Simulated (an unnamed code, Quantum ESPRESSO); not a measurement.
# One calculation of NbAl3, 3 ways

```
Nb Al
1.0
    -1.91698    1.91698    4.29245
     1.91698   -1.91698    4.29245
     1.91698    1.91698   -4.29245
Nb Al
1 3
Direct
  0.00000 0.00000 0.00000
  0.25000 0.75000 0.50000
  0.75000 0.25000 0.50000
  0.50000 0.50000 0.00000
```

The cell comes from a database or a generator and needn't be the stable form of this composition.

Alike in all runs: task band structure; functional PBEsol; k mesh 10 × 10 × 10; occupations fermi-dirac, width 0.05 eV; no spin polarisation; no spin-orbit coupling. Pressure is positive in compression and, in plane waves, holds the error of the finite cutoff, which the unnamed code's Pulay term estimates and takes out.

| program and potentials | plane-wave cutoff (eV) | notes | pressure (GPa) |
| --- | --- | --- | --- |
| unnamed code, all-electron LAPW, scalar-relativistic | - | - | -1.01 |
| unnamed code, PAW datasets made for the crystal | 240 | - | -1.02 |
| Quantum ESPRESSO, GBRV 1.5 PBEsol | 612 | - | -1.27 |

The pressure spans -1.27 (Quantum ESPRESSO, GBRV 1.5 PBEsol) to -1.01 GPa (unnamed code, all-electron LAPW, scalar-relativistic), with all-electron results at -1.01.

Differences between rows come from potentials, basis sets and numerical settings, since the functional is the same but for its coding. Runs on potential files found faulty are left out.

All three calculations put the cell under slight tension, so PBEsol would favour a somewhat smaller volume for this tetragonal, TiAl3-type arrangement, the structure NbAl3 is known to adopt. The contraction should be small, because hybridisation between Nb 4d and Al 3s and 3p states makes the aluminide much stiffer than elemental aluminium, and a pressure of this size then corresponds to only a minor volume strain. The sign would fit a cell relaxed with a functional that binds less tightly, such as PBE, since PBEsol generally shortens metallic bonds, though the cell's origin can't be settled from the pressure alone.

The PAW value of -1.02 GPa is practically the same as the all-electron -1.01 GPa, which suggests that the tension belongs to the functional and the chosen cell. The GBRV result of -1.27 GPa lies further out but leads to the same structural conclusion. As pressure averages the stress over direction, these values don't show whether the axial ratio is also at its optimum.

Wall times with 4 atoms in the input: PBEsol band structure in the unnamed code (2 runs), 15 to 27 s each on 2 threads of Arm Neoverse V1. Each time covers all that its run computed. The hosts were shared, so the times are rough. The unnamed code was a development build. Quantum ESPRESSO was version 7.5.
